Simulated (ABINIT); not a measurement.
# ZrN (Fm-3m) in ABINIT: a series of runs

The runs below take ZrN through equation of state, band structure, with PBE, RPBE, PBEsol, AM05.

Everything below comes from runs of ABINIT 10.8.3 (patched build). Logs are shortened: lines on timing, memory, paths and dates and some standing lists are left out, and cuts for length are marked. The log counts tension as positive stress, the text compression.

## (1) The crystal as given

It takes space group Fm-3m (No. 225, cubic). Conventional cell: a = 4.600 Å, b = 4.600 Å, c = 4.600 Å, α = 90.00°, β = 90.00°, γ = 90.00°. Zr (site symmetry m-3m) is surrounded by 6 N at 2.30 Å. N (site symmetry m-3m) has 6 Zr at 2.30 Å as nearest neighbours.

## (2) Equation of state, PBE

run.abi

```
ndtset 7
getwfk -1
scalecart1 3*0.9795861087
scalecart2 3*0.9864848297
scalecart3 3*0.9932883884
scalecart4 3*1.0000000000
scalecart5 3*1.0066227096
scalecart6 3*1.0131594038
scalecart7 3*1.0196128224

pp_dirpath "./"
pseudos "Zr.GGA_PBE-JTH.xml, N.GGA_PBE-JTH.xml"

acell 6.1466955236 6.1466955236 6.1466955236
rprim
     0.0000000000     0.7071067812     0.7071067812
     0.7071067812     0.0000000000     0.7071067812
     0.7071067812     0.7071067812     0.0000000000
ntypat 2
znucl 40 7
natom 2
typat 1 2
xred
     0.5000000000     0.5000000000     0.5000000000
     0.0000000000     0.0000000000     0.0000000000

ecut 25.0
pawecutdg 47.0

kptopt 1
ngkpt 10 10 10
nshiftk 1
shiftk 0.0 0.0 0.0

ixc 11

nband 13
occopt 3
tsmear 0.05 eV

nstep 100
tolvrs 1.0e-9

iomode 3
prtwf 1
prtden 0
prteig 0
prtebands 0
```

Potentials or basis: JTH PAW PBE v2.0.

Launch:

```bash
abinit run.abi > log 2>&1
```

run.abo:

```text
.Version 10.8.3 of ABINIT
 DATASET    1 : space group Fm -3 m (#225); Bravais cF (face-center cubic)
================================================================================
 Values of the parameters that define the memory need for DATASET  1.
     intxc =       0    ionmov =       0      iscf =      17    lmnmax =      18
     lnmax =       6     mgfft =      30  mpssoang =       3    mqgrid =    3001
     natom =       2  nloc_mem =       2    nspden =       1   nspinor =       1
    nsppol =       1      nsym =      48    n1xccc =       1    ntypat =       2
    occopt =       3   xclevel =       2
       mpw =         930          nfft =       27000          nkpt =          47
 PAW method is used; the additional fine FFT grid is defined by:
   mgfftf=        40    nfftf =     64000
================================================================================
================================================================================
[... 71 lines left out ...]
 DATASET    7 : space group Fm -3 m (#225); Bravais cF (face-center cubic)
================================================================================
 Values of the parameters that define the memory need for DATASET  7.
     intxc =       0    ionmov =       0      iscf =      17    lmnmax =      18
     lnmax =       6     mgfft =      30  mpssoang =       3    mqgrid =    3001
     natom =       2  nloc_mem =       2    nspden =       1   nspinor =       1
    nsppol =       1      nsym =      48    n1xccc =       1    ntypat =       2
    occopt =       3   xclevel =       2
       mpw =        1050          nfft =       27000          nkpt =          47
 PAW method is used; the additional fine FFT grid is defined by:
   mgfftf=        40    nfftf =     64000
================================================================================
================================================================================

--------------------------------------------------------------------------------
------------- Echo of variables that govern the present computation ------------
--------------------------------------------------------------------------------
 -outvars: echo values of preprocessed input variables --------
            acell      6.1466955236E+00  6.1466955236E+00  6.1466955236E+00 Bohr
              amu      9.12240000E+01  1.40067400E+01
             ecut      2.50000000E+01 Hartree
           getwfk          -1
              ixc          11
           jdtset        1    2    3    4    5    6    7
         kptrlatt       10    0    0      0   10    0      0    0   10
          kptrlen1     6.02121755E+01
          kptrlen2     6.06362189E+01
          kptrlen3     6.10544129E+01
          kptrlen4     6.14669552E+01
          kptrlen5     6.18740330E+01
          kptrlen6     6.22758237E+01
          kptrlen7     6.26724957E+01
            natom           2
[... 129 lines left out ...]
 basis_size (lnmax)=  6 (lmn_size= 18), orbitals=   0   0   1   1   2   2
 Spheres core radius: rc_sph= 2.22030268
 Shapefunction is BESSEL type: shapef(r,l)=aa(1,l)*jl(q(1,l)*r)+aa(2,l)*jl(q(2,l)*r)
 Radius for shape functions =  2.22030268
 Compensation charge density is not taken into account in XC energy/potential

- pspini: atom type   2  psp file is ./N.GGA_PBE-JTH.xml
 Pseudopotential format is: paw10
 basis_size (lnmax)=  4 (lmn_size=  8), orbitals=   0   0   1   1
 Spheres core radius: rc_sph= 1.20497474
 Shapefunction is SIN type: shapef(r)=[sin(pi*r/rshp)/(pi*r/rshp)]**2
 Radius for shape functions =  1.00243812
 Compensation charge density is not taken into account in XC energy/potential

   3.17775973E+02                                ecore*ucvol(ha*bohr**3)
--------------------------------------------------------------------------------

[... 176 lines left out ...]
 getcut: wavevector=  0.0000  0.0000  0.0000  ngfft=  30  30  30
         ecut(hartree)=     25.000   => boxcut(ratio)=   2.20057

 getcut : COMMENT -
  Note that boxcut > 2.2 ; recall that boxcut=Gcut(box)/Gcut(sphere) = 2
  is sufficient for exact treatment of convolution.
  Such a large boxcut is a waste : you could raise ecut
  e.g. ecut=   30.265794 Hartrees makes boxcut=2

 Fine grid specifications (used for densities):

 getcut: wavevector=  0.0000  0.0000  0.0000  ngfft=  40  40  40
         ecut(hartree)=     47.000   => boxcut(ratio)=   2.13754
--------------------------------------------------------------------------------
[... 1069 lines left out ...]
-Cartesian components of stress tensor (GPa)         [Pressure= -1.3859E+01 GPa]
- sigma(1 1)=  1.38589275E+01  sigma(3 2)=  0.00000000E+00
- sigma(2 2)=  1.38589275E+01  sigma(3 1)=  0.00000000E+00
- sigma(3 3)=  1.38589275E+01  sigma(2 1)=  0.00000000E+00

== END DATASET(S) ==============================================================
================================================================================

 -outvars: echo values of variables after computation  --------
            acell      6.1466955236E+00  6.1466955236E+00  6.1466955236E+00 Bohr
           etotal1    -5.7665960983E+01
           etotal2    -5.7667415614E+01
           etotal3    -5.7668199219E+01
           etotal4    -5.7668372309E+01
           etotal5    -5.7667999162E+01
           etotal6    -5.7667134053E+01
           etotal7    -5.7665824676E+01
            fcart1    -0.0000000000E+00 -0.0000000000E+00 -0.0000000000E+00
                      -0.0000000000E+00 -0.0000000000E+00 -0.0000000000E+00
            fcart2    -0.0000000000E+00 -0.0000000000E+00 -0.0000000000E+00
                      -0.0000000000E+00 -0.0000000000E+00 -0.0000000000E+00
            fcart3    -0.0000000000E+00 -0.0000000000E+00 -0.0000000000E+00
                      -0.0000000000E+00 -0.0000000000E+00 -0.0000000000E+00
            fcart4    -0.0000000000E+00 -0.0000000000E+00 -0.0000000000E+00
                      -0.0000000000E+00 -0.0000000000E+00 -0.0000000000E+00
            fcart5    -0.0000000000E+00 -0.0000000000E+00 -0.0000000000E+00
                      -0.0000000000E+00 -0.0000000000E+00 -0.0000000000E+00
[... 38 lines left out ...]
                       0.0000000000E+00  0.0000000000E+00  0.0000000000E+00
           xangst1     2.2530480485E+00  2.2530480485E+00  2.2530480485E+00
                       0.0000000000E+00  0.0000000000E+00  0.0000000000E+00
           xangst2     2.2689151068E+00  2.2689151068E+00  2.2689151068E+00
                       0.0000000000E+00  0.0000000000E+00  0.0000000000E+00
           xangst3     2.2845632918E+00  2.2845632918E+00  2.2845632918E+00
                       0.0000000000E+00  0.0000000000E+00  0.0000000000E+00
           xangst4     2.2999999985E+00  2.2999999985E+00  2.2999999985E+00
                       0.0000000000E+00  0.0000000000E+00  0.0000000000E+00
           xangst5     2.3152322305E+00  2.3152322305E+00  2.3152322305E+00
                       0.0000000000E+00  0.0000000000E+00  0.0000000000E+00
           xangst6     2.3302666272E+00  2.3302666272E+00  2.3302666272E+00
                       0.0000000000E+00  0.0000000000E+00  0.0000000000E+00
           xangst7     2.3451094900E+00  2.3451094900E+00  2.3451094900E+00
                       0.0000000000E+00  0.0000000000E+00  0.0000000000E+00
             xred      5.0000000000E-01  5.0000000000E-01  5.0000000000E-01
                       0.0000000000E+00  0.0000000000E+00  0.0000000000E+00
 Calculation completed.
```

Wall time 2.4 min (1 thread of Arm Neoverse V1, shared host); peak memory 0.15 GiB.

What came out:

```yaml
Equilibrium_volume: 12.12 Å³/atom
Bulk_modulus: 249 GPa
Pressure_derivative_of_the_bulk_modulus: 4.2
```

Energy against volume, from the lowest point:
| volume (Å³/atom) | energy (meV/atom) |
| --- | --- |
| 11.437 | 32.81 |
| 11.680 | 13.02 |
| 11.924 | 2.36 |
| 12.167 | 0.00 |
| 12.410 | 5.08 |
| 12.654 | 16.85 |
| 12.897 | 34.66 |

Caveat: the cutoff is too short for stress, so the log's stress isn't used; pressures at fixed basis lie under the slope of the energies.

## (3) Band structure, RPBE

run.abi

```
ndtset 2

pp_dirpath "./"
pseudos "Zr.GGA_PBE-JTH.xml, N.GGA_PBE-JTH.xml"

acell 3.2526911935 3.2526911935 3.2526911935 Angstrom
rprim
     0.0000000000     0.7071067812     0.7071067812
     0.7071067812     0.0000000000     0.7071067812
     0.7071067812     0.7071067812     0.0000000000
ntypat 2
znucl 40 7
natom 2
typat 1 2
xred
     0.5000000000     0.5000000000     0.5000000000
     0.0000000000     0.0000000000     0.0000000000

ecut 25.0
pawecutdg 47.0

ixc 15

occopt 3
tsmear 0.05 eV

nstep 100

iomode 3
prtwf 0
prteig 0
prtebands 0
enunit 1
prtden1 1
prtvha1 1
prtvclmb1 1
prtpot1 1

kptopt1 1
ngkpt1 10 10 10
nshiftk1 1
shiftk1 0.0 0.0 0.0
nband1 13
tolvrs1 1.0e-9

iscf2 -2
getden2 1
nband2 17
nbdbuf2 2
tolwfr2 1.0e-12
kptopt2 -9
ndivsm2 6
prteig2 1
prtvol2 -3
kptbounds2
     0.0000000000     0.0000000000     0.0000000000
     0.5000000000     0.0000000000     0.5000000000
     0.5000000000     0.2500000000     0.7500000000
     0.3750000000     0.3750000000     0.7500000000
     0.0000000000     0.0000000000     0.0000000000
     0.5000000000     0.5000000000     0.5000000000
     0.6250000000     0.2500000000     0.6250000000
     0.5000000000     0.2500000000     0.7500000000
     0.5000000000     0.5000000000     0.5000000000
     0.3750000000     0.3750000000     0.7500000000
```

Potentials or basis: JTH PAW PBE v2.0.

Launch:

```bash
abinit run.abi > log 2>&1
```

It took 50 s on 1 thread of Arm Neoverse V1, shared host; peak memory 0.13 GiB.

Results (log left out):

```yaml
Free_energy: -1566.8015 eV
Band_gap_on_the_k_mesh: none (metal or under the smearing width)
Valence_electrons_inside_the_program's_atomic_spheres: Zr 9.07; N 2.57
```

Levels at the corners of the path, in eV from the Fermi level:
```tsv
point	band 4	band 5	band 6	band 7	band 8	band 9	band 10	band 11	band 12	band 13
Γ	-27.33	-16.36	-2.70	-2.70	-2.70	-0.42	-0.42	-0.42	1.52	1.52
X	-27.68	-15.83	-4.63	-3.47	-3.21	-3.21	3.27	4.42	4.42	4.78
W	-27.74	-15.25	-5.44	-4.78	-4.78	0.97	0.97	4.43	4.47	5.79
K	-27.59	-15.29	-5.52	-4.79	-4.49	-0.74	3.32	3.58	5.01	5.61
Γ	-27.33	-16.36	-2.70	-2.70	-2.70	-0.42	-0.42	-0.42	1.52	1.52
L	-27.42	-14.23	-7.65	-5.69	-5.69	2.94	3.00	3.00	4.66	7.56
U	-27.59	-15.29	-5.52	-4.79	-4.49	-0.74	3.32	3.58	5.01	5.61
W	-27.74	-15.25	-5.44	-4.78	-4.78	0.97	0.97	4.43	4.47	5.79
L	-27.42	-14.23	-7.65	-5.69	-5.69	2.94	3.00	3.00	4.66	7.56
K	-27.59	-15.29	-5.52	-4.79	-4.49	-0.74	3.32	3.58	5.01	5.61
```

Caveat: the cutoff is too short for stress, so the log's stress isn't used; the PAW data sets were made with another functional, which shifts forces and pressure a little.

[end of part 1 of 2]
